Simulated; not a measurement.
**Pressure against volume: TaRu**

```cif
data_structure
_symmetry_space_group_name_H-M 'P 1'
_symmetry_Int_Tables_number 1
_cell_length_a 3.0410
_cell_length_b 3.0410
_cell_length_c 3.4098
_cell_angle_alpha 90.000
_cell_angle_beta 90.000
_cell_angle_gamma 90.000
_cell_volume 31.53
loop_
_atom_site_label
_atom_site_type_symbol
_atom_site_fract_x
_atom_site_fract_y
_atom_site_fract_z
_atom_site_occupancy
Ta1 Ta 0.50000 0.50000 0.50000 1
Ru1 Ru 0.00000 0.00000 0.00000 1
```

The runs use the primitive cell with vectors (3.041, 0.000, 0.000), (0.000, 3.041, 0.000), (0.000, 0.000, 3.410) Å, to which the k mesh refers.

The cell is the one relaxed in the Materials Project (mp-1601), not relaxed further here; entries there can be hypothetical.

Spin polarisation is left out, and whether a magnetic state lies lower isn't shown here.

Spin–orbit coupling is left out, though it moves levels of the heavy atoms by tenths of an eV or more.

Methods: DFT, r2SCAN, all-electron LAPW, scalar-relativistic; DFT, r2SCAN, PAW with the program's default frozen-core files, scalar-relativistic.

For LAPW: a Γ-centred 11×11×10 k mesh, Fermi–Dirac smearing of 0.05 eV, basis error target 0.25 meV/atom, no spin polarisation. PAW takes a cutoff of 500 eV at this cell (files made with PBE, cores remade for this functional). The runs share mesh, smearing and spin set-up. Plane-wave (PAW) pressures include the program's estimate of the Pulay term.

The cell above is scaled evenly, with fractional coordinates and shape held.

| V/V(cell) | V (Å³/atom) | P, LAPW (GPa) | P, PAW (GPa) | free energy over the lowest listed, PAW (meV/atom) |
| --- | --- | --- | --- | --- |
| 0.9405 | 14.828 | 18.21 | 18.15 | 49.1 |
| 0.9700 | 15.293 | 8.33 | 8.23 | 11.1 |
| 1.0000 | 15.766 | -0.33 | -0.47 | 0.0 |
| 1.0300 | 16.239 | -7.76 | -7.92 | 12.7 |
| 1.0600 | 16.712 | ? | ? | ? |

(1) Fill in the row V/V(cell) = 1.0600.

(2) What do Birch–Murnaghan fits to the pressures give?

Answers

(1) P, LAPW (GPa) = -14.11, P, PAW (GPa) = -14.28, free energy over the lowest listed, PAW (meV/atom) = 45.7.

(2) LAPW: V0 = 15.75 Å³/atom, B0 = 268 GPa, B0′ = 4.1; PAW: V0 = 15.74 Å³/atom, B0 = 269 GPa, B0′ = 4.1.

Time and hardware: 10 timed runs behind this (inputs of 2 atoms) needed 8.2 to 75 s of wall time each (median 43 s), on one thread (processor not recorded). Launch command: `dft run input.yaml --threads 1 --pin off --max-ram 2048MiB --backend cpu --events-out ev --progress --plain --runs-dir out`. The program was a development build.
